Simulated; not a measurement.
**Spin–orbit splittings in LuHg**

```xyz
2
Lattice="3.6070 0.0000 0.0000 0.0000 3.6070 0.0000 0.0000 0.0000 3.6070" Properties=species:S:1:pos:R:3 pbc="T T T"
Lu    1.8035    1.8035    1.8035
Hg    0.0000    0.0000    0.0000
```

Atoms are numbered in the order listed.

The cell is COD entry 1523433, as deposited and not checked against the literature; nothing was relaxed.

Levels of theory: DFT, PBE, all-electron LAPW, scalar-relativistic; DFT, PBE, all-electron LAPW, Dirac equation with spin-orbit coupling.

Numerical set-up: a Γ-centred 10×10×10 k mesh, Fermi–Dirac smearing of 0.05 eV, basis error target 0.25 meV/atom, no spin polarisation.

Levels between -8 and 5 eV, each run counted from its own valence-band top where it has a gap, else its Fermi level. Scalar levels are listed once for both spins; with the coupling every spinor state is counted. Levels near the edges of the range can cross them.

At Γ (0.000, 0.000, 0.000) the scalar-relativistic levels are -7.38 (×3), -5.64 (×3), -5.63 (×3), -5.61, 0.44 (×2), 4.42 (×3), 4.48 (×3). What are they with spin–orbit coupling?

-7.00 (×4), -6.58 (×2), -6.39 (×4), -6.39 (×2), -4.88 (×6), -4.86 (×2), 0.49 (×4), 3.15 (×2), 4.32 (×4), 4.71 (×2).

At R (0.500, 0.500, 0.500) the scalar-relativistic levels are -7.81 (×3), -6.92 (×2), -5.70, -5.64 (×3), -5.61 (×3), -2.09 (×3), -1.61. What are they with spin–orbit coupling?

-7.16 (×2), -6.40 (×2), -6.39 (×4), -6.38 (×4), -4.92 (×2), -4.88 (×2), -4.86 (×4), -2.54 (×2), -1.87 (×4), -1.54 (×2), 4.65 (×2).

At M (0.500, 0.500, 0.000) the scalar-relativistic levels are -7.92, -7.67 (×2), -6.93, -5.66 (×2), -5.63, -5.63 (×2), -5.61 (×2), -4.61, -0.93 (×2), 0.30, 3.34 (×2). What are they with spin–orbit coupling?

-7.17 (×2), -7.13 (×2), -6.44 (×2), -6.39 (×4), -6.39 (×2), -4.89 (×2), -4.88 (×2), -4.86 (×4), -4.50 (×2), -1.07 (×2), -0.90 (×2), 0.37 (×2), 3.33 (×2), 3.40 (×2).

Of two timed runs behind this (inputs of 2 atoms), the shorter took 53 s of wall time and the longer 8.1 min, on one thread of Intel Xeon Platinum 8259CL (Skylake/Cascade Lake), where recorded. Launch command: `dft run input.yaml --threads 1 --pin off --max-ram 2048MiB --backend cpu --events-out ev --progress --plain --runs-dir out`. Some hosts were shared with other jobs. The program was a development build.
